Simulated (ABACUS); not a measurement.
Runs of ABACUS 3.10.1 on NiH. The structure is cubic, space group Fm-3m (No. 225). Conventional cell: a = 3.677 Å, b = 3.677 Å, c = 3.677 Å, α = 90.00°, β = 90.00°, γ = 90.00°. Ni (site symmetry m-3m) has 6 H at 1.84 Å as nearest neighbours. Around H (site symmetry m-3m) lie 6 Ni at 1.84 Å. The cell comes from a database or a generator and needn't be the stable form of this composition.

```csv
task,potentials or basis,cell,gap on the mesh (eV),pressure (GPa),moment (μB),V0 of scaled cells (Å³/atom),B0 (GPa)
equation of state,"PseudoDojo NC SR 0.4.1 PBE standard, DZP LCAO (the cutoffs set its grid)",as given,-,-,-,6.47,195
single point,"PseudoDojo NC SR 0.4.1 PBE standard, TZDP LCAO (the cutoffs set its grid)",as given,none,8.4,0.00,-,-
single point,"PseudoDojo NC SR 0.4.1 PBE standard, DZP LCAO (the cutoffs set its grid)",as given,none,(a),0.00,-,-
single point,"PseudoDojo NC SR 0.4.1 PBE standard, DZP LCAO (the cutoffs set its grid)","atoms moved at random, drawn with an rms of 0.05 Å",none,8.5,0.00,-,-
equation of state,"PseudoDojo NC SR 0.4.1 PBE standard, TZDP LCAO (the cutoffs set its grid)",as given,-,-,-,6.47,195
```

Alike in all rows: level PBE; spin collinear, ferromagnetic start; k mesh 12 × 12 × 12; cutoff (eV) 1361; smearing fermi-dirac 0.05 eV.

**Question.** Estimate the missing entries.

**Answer.** (a) 8.3.

Caveats: the atomic orbitals were generated for these runs and aren't a published set; the basis of atomic orbitals isn't converged, which shifts pressures, moduli and gaps.

A gap of «none» marks a metal or a gap under the smearing width.

Wall times with 2 atoms in the input: PBE single point (3 runs), 16 to 39 s each; PBE equation of state (2 runs), 1.8 to 2.9 min each. They ran on 4 MPI ranks of Intel Xeon at 2.6 GHz (Ice Lake). Launch command: `OMP_NUM_THREADS=1 mpirun -np 4 abacus > log`. This isn't a like-for-like benchmark. The hosts were shared with other jobs, which can slow a run.
